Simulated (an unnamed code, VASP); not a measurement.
# One calculation of CaF2, two programs

File INCAR:

```
SYSTEM = CaF2
PREC = Accurate ; ENCUT = 520
EDIFF = 1E-6 ; ISMEAR = 0
SIGMA = 0.05 ; LREAL = .FALSE.
LASPH = .TRUE. ; NELM = 100
ALGO = Fast ; ISIF = 2
LWAVE = .FALSE. ; LCHARG = .TRUE.
GGA = PE ; LELF = .TRUE.
LVHAR = .TRUE. ; NBANDS = 19
```

The input KPOINTS:

```
regular mesh
0
G
  6 6 8
  0 0 0
```

Contents of POSCAR:

```
CaF2
1.0
    3.7495730000      0.0140608987      0.0000000000
    0.0140608987      3.7495730000      0.0000000000
    0.0000000000      0.0000000000      3.0228940000
Ca F
1 2
Direct
    0.0000000000      0.0000000000      0.5000000000
    0.0000000000      0.5000000000      0.0000000000
    0.5000000000      0.0000000000      0.0000000000
```

Input for the unnamed code:

```yaml
crystal:
  lattice:
    - [3.749573, 0.0140608987, 0.0]
    - [0.0140608987, 3.749573, 0.0]
    - [0.0, 0.0, 3.022894]
  atoms:
    - { symbol: Ca, position: [0.0, 0.0, 0.5] }
    - { symbol: F, position: [0.0, 0.5, 0.0] }
    - { symbol: F, position: [0.5, 0.0, 0.0] }
basis:
  ecutwfc: 420
kpoints:
  mp_grid: { grid: [6, 6, 8] }
hamiltonian:
  xc: pbe
scf:
  occupations: { method: gaussian, width: 0.05 }
output:
  forces: true
  stress: true
  eigenvalues: true
```

Change from the starting cell: strain +0.0075 x Voigt [0, 0, 0, 0, 0, 1], atoms carried along.

Alike in both runs: task single point; functional PBE; k mesh 6 × 6 × 8; occupations gaussian, width 0.05 eV; no spin polarisation.

|  | VASP | unnamed code |
| --- | --- | --- |
| version | VASP 6.6.1 | unnamed code |
| potentials or method | VASP PAW PBE potentials, release 64 (Ca_sv, F) | scalar-relativistic, plane waves, PAW |
| plane-wave cutoff (eV) | 520 | 420 |
| valence electrons in the cell | 24 | 24 |

The unnamed code gave:

* gap on the k mesh at the Fermi level (eV): 5.15
* least direct gap on the mesh (eV): 5.72
* pressure (GPa): -0.2
* largest component of the traceless stress (GPa): 0.38

**Question.** Estimate VASP's values.

**Answer.** gap on the k mesh at the Fermi level (eV): 5.14; least direct gap on the mesh (eV): 5.71; pressure (GPa): 0.0; largest component of the traceless stress (GPa): 0.38.

The functional is the same, so the differences come from potentials, cutoffs and numerics.

A k mesh can miss the band edges.
